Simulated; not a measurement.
**Ge: single point**

The task, for Ge: 2 runs in a chain (single point).

Program: an electronic-structure code. Level of theory: DFT PBE0, scalar-relativistic, plane waves, PAW, and further levels as typed in the inputs. These are calculated values, not measurements.

**What was measured.**

The values are for bulk germanium in the cubic diamond structure (Fd-3m); all but the Raman line are taken from reference works and serve as general guides rather than fine tests. The room-temperature lattice constant is 0.5658 nm [5] and the density at 298 K is 5.3234 g/cm³ [6]; the two agree to within 0.1%. At room temperature the linear thermal expansion coefficient is 5.8 × 10⁻⁶ /K and the specific heat is 0.31 J/(g K) [7]. The room-temperature elastic constants are C11 = 1.289, C12 = 0.483 and C44 = 0.671, in units of 10¹² dyn/cm² [3]. Coherent inelastic neutron scattering at room temperature puts the zone-centre optical phonon at 9.02 ± 0.02 THz [1]. Micro-Raman scattering with 488 nm excitation gives 301 cm⁻¹ for the same mode in a bulk reference sample [8], which agrees within the neutron uncertainty. At X the neutron frequencies are 2.38 ± 0.02 THz (TA), 7.14 ± 0.02 THz (the degenerate LA/LO mode) and 8.17 ± 0.03 THz (TO) [1]. At L they are 1.87 ± 0.02 THz (TA), 6.63 ± 0.04 THz (LA), 7.27 ± 0.02 THz (the optical mode of L1 symmetry) and 8.55 ± 0.03 THz (TO) [1].

The fundamental gap is indirect, from Γ8 to L6, and magnetotransmission at 1.5 K gives 0.744 ± 0.001 eV [4]. The 1S indirect exciton, measured at 2.1 and 5.1 K, lies at 0.74046 ± 0.00003 eV [4], lower by the exciton binding energy of roughly 4 meV, so it is not itself the band gap. The direct gap at Γ, from magnetoabsorption, is 0.898 ± 0.001 eV at 1.5 K and 0.805 ± 0.001 eV at 293 K [4], a fall of 0.093 eV on warming. Electroreflectance at 10 K gives a valence-band spin-orbit splitting of 0.297 eV [4]. A static calculation without spin-orbit coupling misses the rise of the valence-band top by a third of this splitting, about 0.1 eV, as well as the zero-point lowering of the gaps, and both omissions make its gaps larger. The pressure coefficients are 5 × 10⁻⁶ eV cm²/kgf for the indirect gap and 12 × 10⁻⁶ eV cm²/kgf for the direct gap [9], or about 0.05 and 0.12 eV/GPa. The static dielectric constant at room temperature is 16.0 [7].

Cyclotron and magnetophonon resonance over 30–100 K give electron masses at the L minimum of 0.0807 ± 0.0008 m0 (transverse) and 1.57 ± 0.03 m0 (longitudinal) [2]. At 30 K the electron mass at Γ is 0.0380 ± 0.0005 m0 from piezomagnetoreflectance, and the split-off hole mass is 0.095 ± 0.007 m0 from piezomagnetoabsorption [2]. Cyclotron resonance at 4 K, with the field along [100], [110] and [111] in turn, gives heavy-hole masses of 0.284 ± 0.001, 0.352 ± 0.004 and 0.376 ± 0.001 m0, and light-hole masses of 0.0438 ± 0.0003, 0.0430 ± 0.0003 and 0.0426 ± 0.0002 m0 [2]. These hole masses describe orbits around the field direction, not the band curvature along it.

Sources

[1] a printed reference work, on heat capacities and phonon frequencies of group IV semiconductors
[2] a printed reference work, on effective masses and transport in group IV semiconductors
[3] a printed reference work, on silicon and semiconductor properties for mechanical sensors
[4] a printed reference work, on band gaps and excitons of Group IV semiconductors
[5] a printed reference work, on introduction to compound semiconductors and their properties
[6] a printed reference work, on unit conversions and silicon and germanium properties
[7] a printed reference work, on semiconductor property tables for germanium, silicon, gallium arsenide
[8] "Defect-free high Sn-content GeSn on insulator grown by rapid melting growth" (2016, doi:10.1038/srep38386)
[9] a printed reference work, on pressure dependence of semiconductor energy gaps

The values used for the comparison:

“Electronic and optical properties of SixGe1-x-ySny alloys lattice-matched to Ge”, 2021, arxiv:2109.02782 reports, for a bulk crystal of Ge at 293 K: band gap 0.666 eV (indirect).

How close the calculation comes is told below.

## 1. The structure to begin with

The structure is cubic, space group Fd-3m (No. 227). The conventional cell has a = 5.658 Å, b = 5.658 Å, c = 5.658 Å, α = 90.00°, β = 90.00°, γ = 90.00°. Ge (site symmetry -43m) has 4 Ge at 2.45 Å as nearest neighbours.

Coordinates:

```cif
data_structure
_symmetry_space_group_name_H-M 'P 1'
_symmetry_Int_Tables_number 1
_cell_length_a 4.0008
_cell_length_b 4.0008
_cell_length_c 4.0008
_cell_angle_alpha 60.000
_cell_angle_beta 60.000
_cell_angle_gamma 60.000
_cell_volume 45.28
loop_
_atom_site_label
_atom_site_type_symbol
_atom_site_fract_x
_atom_site_fract_y
_atom_site_fract_z
_atom_site_occupancy
Ge1 Ge 0.00000 0.00000 0.00000 1
Ge2 Ge 0.25000 0.25000 0.25000 1
```

## 2. Single point: Ge, no spin

input.yaml reads:

```yaml
crystal:
  lattice:
    - [0.0, 2.829, 2.829]
    - [2.829, 0.0, 2.829]
    - [2.829, 2.829, 0.0]
  atoms:
    - { symbol: Ge, position: [0.0, 0.0, 0.0] }
    - { symbol: Ge, position: [0.25, 0.25, 0.25] }
scf:
  occupations: { method: fixed }
  n_extra_bands: 4
output:
  eigenvalues: true
  write_density: true
  write_potential: true
  elf: true
  volumetric_format: npy
kpoints:
  mp_grid: { grid: [6, 6, 6] }
hamiltonian:
  xc: pbe0
```

Started as:

```sh
$ dft run input.yaml --threads 2 --pin off --max-ram 6144MiB --backend cpu --events-out ev --progress --plain --runs-dir out
```

The program printed:

```text
Warning: RAYON_NUM_THREADS=2 ignored (pool sized by the plan → 2); use --threads N
scf.n_extra_bands = 4 over 14 filled bands (N_el = 28.0): the run solves 18 bands
Engine: dft, aarch64-unknown-linux-gnu
Pseudopotentials: kind: paw
Pseudopotential: Ge, paw, valence charge 14, recommended cutoff 420 eV (normal), Ge.paw
Functional definition: PBE0
  parameter a = 0.25
  parameter kappa = 0.804
  parameter beta = 0.06672455060314922
  exchange = (1 - a)*pbe_x(kappa = kappa, mu = beta*pi^2/3) + a*exact_x
  correlation = pbe_c(beta = beta)
davidson cushion auto → on  (no smearing: the cushion is to keep the highest requested band from converging to the state above it; pin scf.eigensolver.cushion to override)
Crystal: 2 atoms, lattice volume = 45.282 Å³
Basis set: ecut = 420 eV, 893 PW (Γ)
Bands: 18, of which v1, the nominal top of the filled ones, is band 14 counted from 1 (13 counted from 0)
Symmetry: 48 space group operations
Space group: Fd-3m (ITA 227), of the structure as read, at distance tolerance 3.6e-5 Å
k-points: 16 of 216
Non-local potential: Ge, projectors of the file, l = 0: 2, l = 1: 2, l = 2: 3, l = 3: 1
PAW form: soft (Blöchl's): semilocal exchange-correlation on the pseudo side does not see the compensation charge
PAW frozen core: Ge, regenerated for the run's functional, and the local potential with it (the file was generated under x = pbe(κ = 0.804, μ = 0.2195149727645171), c = pbe(β = 0.06672455060314922))
PAW one-centre angular grid: Ge, 590 points (default); XC on 64 Gauss nodes
Initial density: superposition of atomic densities (neutral atoms: chi_scale 0, normalization atom), corrected by the library's trained network
Initial wavefunctions: pseudopotential atomic-orbital guess
Functional: x = pbe(κ = 0.804, μ = 0.2195149727645171), c = pbe(β = 0.06672455060314922), warm-up for x = 0.75 pbe(κ = 0.804, μ = 0.2195149727645171) + 0.25 exact, c = pbe(β = 0.06672455060314922)
SCF iter   1: F=—  HF=-8589.896160 eV  |F-HF|=—  |Δ(HF+E_count)|=         —  Δρ=5.50e-4  dr2=1.77e-4  ethr=1.77e-3  ⟨swp⟩=5.8  Hψ=1137  notcnv=0
preconditioner: auto → none  [insulator: Δε(μ)=0.037 eV  Ē_g=23.423 eV  n_scr=14 (ndim 8)  ℏωp=29.2 eV  f_vac=0.080]
SCF iter   2: F=—  HF=-8589.896535 eV  |F-HF|=—  |Δ(HF+E_count)|=   3.75e-4  Δρ=2.73e-4  dr2=3.24e-5  ethr=6.32e-7  ⟨swp⟩=4.3  Hψ=1029  notcnv=0
iter 3 solved again at ethr=8.23e-9 eV; its pass at ethr=1.16e-7 eV (dr2=2.30e-6 eV) is discarded
SCF iter   3: F=—  HF=-8589.896596 eV  |F-HF|=—  |Δ(HF+E_count)|=   6.15e-5  Δρ=8.51e-5  dr2=2.39e-6  ethr=8.23e-9  ⟨swp⟩=3.0  Hψ=1479  notcnv=0
SCF iter   4: F=—  HF=-8589.896601 eV  |F-HF|=—  |Δ(HF+E_count)|=   5.17e-6  Δρ=2.19e-5  dr2=1.19e-7  ethr=8.23e-9  ⟨swp⟩=3.5  Hψ=936  notcnv=0
SCF iter   5: F=-8589.896602 eV  HF=-8589.896602 eV  |F-HF|=1.48e-9  |Δ(HF+E_count)|=   5.38e-7  Δρ=1.72e-6  dr2=7.80e-10  ethr=4.25e-10  ⟨swp⟩=4.1  Hψ=804  notcnv=0  defer=1
SCF 1 converged in 5 iterations: F = -8589.896602 eV  dr2 = 7.80e-10
Initial density: handed on by an earlier stage of this run
Initial wavefunctions: those handed on with the density
Functional: x = 0.75 pbe(κ = 0.804, μ = 0.2195149727645171) + 0.25 exact, c = pbe(β = 0.06672455060314922)
Frozen-core exchange: fock
iter 1 solved again at ethr=4.38e-5 eV; its pass at ethr=1.00e-1 eV (dr2=1.23e-2 eV) is discarded
SCF iter   1: F=—  HF=-8591.670065 eV  |F-HF|=—  |Δ(HF+E_count)|=         —  Δρ=1.18e-2  dr2=2.03e-2  ethr=4.38e-5  ⟨swp⟩=4.2  Hψ=1802  notcnv=0
preconditioner: auto → none  [insulator: Δε(μ)=1.278 eV  Ē_g=27.576 eV  n_scr=14 (ndim 8)  ℏωp=29.2 eV  f_vac=0.071]
SCF iter   2: F=—  HF=-8591.654341 eV  |F-HF|=—  |Δ(HF+E_count)|=   1.57e-2  Δρ=3.32e-3  dr2=2.75e-3  ethr=4.38e-5  ⟨swp⟩=3.0  Hψ=918  notcnv=0
SCF iter   3: F=—  HF=-8591.665309 eV  |F-HF|=—  |Δ(HF+E_count)|=   1.10e-2  Δρ=2.87e-3  dr2=1.08e-3  ethr=5.26e-6  ⟨swp⟩=3.9  Hψ=954  notcnv=0
SCF iter   4: F=—  HF=-8591.665133 eV  |F-HF|=—  |Δ(HF+E_count)|=   1.75e-4  Δρ=1.05e-3  dr2=2.09e-4  ethr=3.60e-6  ⟨swp⟩=2.0  Hψ=640  notcnv=0
SCF iter   5: F=—  HF=-8591.665124 eV  |F-HF|=—  |Δ(HF+E_count)|=   9.47e-6  Δρ=3.45e-5  dr2=3.33e-5  ethr=4.91e-7  ⟨swp⟩=2.1  Hψ=641  notcnv=0
SCF iter   6: F=-8591.665361 eV  HF=-8591.665364 eV  |F-HF|=3.35e-6  |Δ(HF+E_count)|=   2.41e-4  Δρ=1.57e-4  dr2=4.93e-6  ethr=5.73e-10  ⟨swp⟩=5.0  Hψ=1285  notcnv=0
SCF 2 stopped early in 6 iterations: F = -8591.665361 eV  dr2 = 4.93e-6
hybrid outer 1: dexx = +1.361e-2 eV, tail = 8.45e-5 eV
Frozen-core exchange: fock
SCF iter   1: F=—  HF=-8591.665904 eV  |F-HF|=—  |Δ(HF+E_count)|=         —  Δρ=1.19e-4  dr2=2.77e-6  ethr=1.51e-6  ⟨swp⟩=2.8  Hψ=657  notcnv=0
preconditioner: auto → none  [insulator: Δε(μ)=1.403 eV  Ē_g=27.383 eV  n_scr=14 (ndim 8)  ℏωp=29.2 eV  f_vac=0.072]
iter 2 solved again at ethr=4.67e-10 eV; its pass at ethr=8.84e-9 eV (dr2=1.31e-7 eV) is discarded
SCF iter   2: F=—  HF=-8591.665903 eV  |F-HF|=—  |Δ(HF+E_count)|=   3.22e-7  Δρ=2.08e-5  dr2=4.24e-7  ethr=4.67e-10  ⟨swp⟩=2.0  Hψ=1593  notcnv=0
SCF iter   3: F=-8591.665905 eV  HF=-8591.665905 eV  |F-HF|=6.09e-9  |Δ(HF+E_count)|=   1.66e-6  Δρ=9.03e-6  dr2=2.77e-8  ethr=4.65e-10  ⟨swp⟩=4.1  Hψ=808  notcnv=0
SCF 3 converged in 3 iterations: F = -8591.665905 eV  dr2 = 2.77e-8
hybrid outer 2: dexx = +2.128e-6 eV, tail = 1.00e-7 eV, Δε = 4.89e-3 eV (about 2.69e-4 eV left of the loop's levels)
hybrid SCF converged: 2 outer / 9 inner (+5 warm-up), last move |dexx| = 2.13e-6 eV, tail = 1.00e-7 eV
Stability not checked: this state was not tested for a lower state beside it, because the functional holds exact exchange (a hybrid, or Hartree-Fock), whose exchange loop this test does not read (fock_operator; see scf.lower_state_search)
Free energy (F): -8591.665905 eV
Frozen-core exchange: fock
Harris-Foulkes:  -8591.665905 eV  (|F-HF|=6.09e-9)
Internal energy: -8591.665905 eV  (E = F + TS)
E sigma→0 (E₀):  -8591.665905 eV
Fermi energy:    7.952768 eV
--- Per-component energies (eV) ---
  E_band       = -385.477819
  E_kinetic    = 221.425503
  E_local      = -4946.162360  (includes V_loc(G=0)·N_el)
  E_nonlocal   = 840.203657
  E_hartree    = 2174.901760
  E_xc         = -116.129058
  E_vxc        = -99.592403  (∫ρ·V_xc dr)
  E_exx        = -120.638146  (= α·E_x^exact, valence–valence)
  E_paw        = -3957.412291  (= ΣΔE_a)
  E_vpaw       = -509.879221  (= ΣTr[D̂ρ^β])
  E_aug_tail   = 0.000718  (compensation charges beyond the density's cutoff)
  E_ewald      = -2687.049221
  E_core_change = -0.806467  (= ΣΔE_core)
  E_smearing   = -0.000000  (= −TS)
  E_closure    = -0.000000  (closes the sum)
  Σ components = -8591.665905   (vs F -8591.665905, Δ=0.00e0)
--- Band table (eV; the first three rows and the last of 16) ---
  k-point 0: bands = ["-20.0972", "-20.0972", "-20.0972", "-20.0599", "-20.0599", "-19.8513", "-19.8513", "-19.8513", "-19.8335", "-19.8335", "-6.2321", "7.9528", "7.9528", "7.9528", "9.3936", "11.8040", "11.8040", "11.8040"]
  k-point 1: bands = ["-20.1093", "-20.1093", "-20.0931", "-20.0424", "-20.0424", "-19.8663", "-19.8663", "-19.8559", "-19.8216", "-19.8216", "-5.8587", "4.6093", "7.3956", "7.3956", "10.2042", "12.5498", "12.5498", "13.5652"]
  k-point 2: bands = ["-20.1199", "-20.1199", "-20.0846", "-20.0232", "-20.0232", "-19.8793", "-19.8793", "-19.8654", "-19.8126", "-19.8126", "-4.8187", "1.2411", "6.6659", "6.6659", "9.6002", "13.1176", "13.1176", "16.6313"]
  k-point 15: bands = ["-20.1430", "-20.1430", "-20.0157", "-20.0157", "-19.9482", "-19.9482", "-19.9117", "-19.9117", "-19.7863", "-19.7863", "-1.8006", "-1.8006", "3.8109", "3.8109", "11.9590", "11.9590", "16.1592", "16.1592"]
```

Wall time 9.4 s (2 threads of Arm Neoverse V2, shared host); peak memory 1.2 GiB.

The maps below are laid out on this run's own conventional cell (a, b, c = 5.658, 5.658, 5.658 Å).

Density in a lattice plane of the grid's cell (edges 5.66 and 5.66 Å, at 0.000 of the third edge), which holds Ge.

Values in e/Å³, 12 rows by 12 columns:
```
 7.41  1.71  0.36  0.15  0.06  0.03  0.02  0.03  0.06  0.15  0.36  1.69
 0.43  0.36  0.24  0.15  0.09  0.06  0.05  0.06  0.09  0.15  0.24  0.36
 0.15  0.15  0.15  0.15  0.15  0.15  0.16  0.15  0.15  0.14  0.15  0.15
 0.05  0.06  0.09  0.15  0.24  0.36  0.43  0.36  0.24  0.15  0.09  0.06
 0.02  0.03  0.06  0.15  0.36  1.71  7.41  1.69  0.36  0.15  0.06  0.03
 0.02  0.02  0.05  0.15  0.43  7.41 56.94  7.41  0.43  0.16  0.05  0.02
 0.02  0.03  0.06  0.15  0.36  1.69  7.41  1.71  0.36  0.15  0.06  0.03
 0.05  0.06  0.09  0.15  0.24  0.36  0.43  0.36  0.24  0.15  0.09  0.06
 0.16  0.15  0.15  0.14  0.15  0.15  0.15  0.15  0.15  0.15  0.15  0.15
 0.43  0.36  0.24  0.15  0.09  0.06  0.05  0.06  0.09  0.15  0.24  0.36
 7.41  1.69  0.36  0.15  0.06  0.03  0.02  0.03  0.06  0.15  0.36  1.71
56.94  7.41  0.43  0.16  0.05  0.02  0.02  0.02  0.05  0.15  0.43  7.41
```
Columns run along the first of these edges and rows up along the second, over one cell in 12 and 12 even steps from the bottom left corner. Atoms in the plane (fractional): Ge at (0.00, 0.00), Ge at (0.50, 0.50).

ELF in the same plane.

Ten even steps from ' ' (0.01) to '@' (0.61):
```
    ::++**##**==..              ..==**##**++::  
::--++**%%@@##==::..          ..::==##@@%%**++--
++**##%%@@@@##++--::..........::--++##@@@@%%##**
####%%@@@@%%**++====----------====++**%%@@@@%%##
****######******######******######******######**
------====++**%%@@@@%%######%%@@@@%%**++====----
......::--++##@@@@%%##**++**##%%@@@@##++--::....
      ..::==##@@%%**++--::--++**%%@@##==::..    
        ..==**##**++::      ::++**##**==..      
        ..--**##**==..  ++  ..==**##**--..      
        ..==**##**++::      ::++**##**==..      
      ..::==##@@%%**++--::--++**%%@@##==::..    
......::--++##@@@@%%##**++**##%%@@@@##++--::....
------====++**%%@@@@%%######%%@@@@%%**++====----
****######******######******######******######**
####%%@@@@%%**++====----------====++**%%@@@@%%##
++**##%%@@@@##++--::..........::--++##@@@@%%##**
::--++**%%@@##==::..          ..::==##@@%%**++--
    ::++**##**==..              ..==**##**++::  
++  ..==**##**--..              ..--**##**==..  
```
Columns run along the first of these edges and rows up along the second, over one cell in 24 and 20 even steps from the bottom left corner. Atoms in the plane (fractional): Ge at (0.00, 0.00), Ge at (0.50, 0.50).

Both are smooth fields of the valence electrons: close to the nuclei they are not physical.

The highest ELF values outside the cores: 0.81 on the Ge–Ge line, 1.2 Å from Ge.

[end of part 1 of 2]
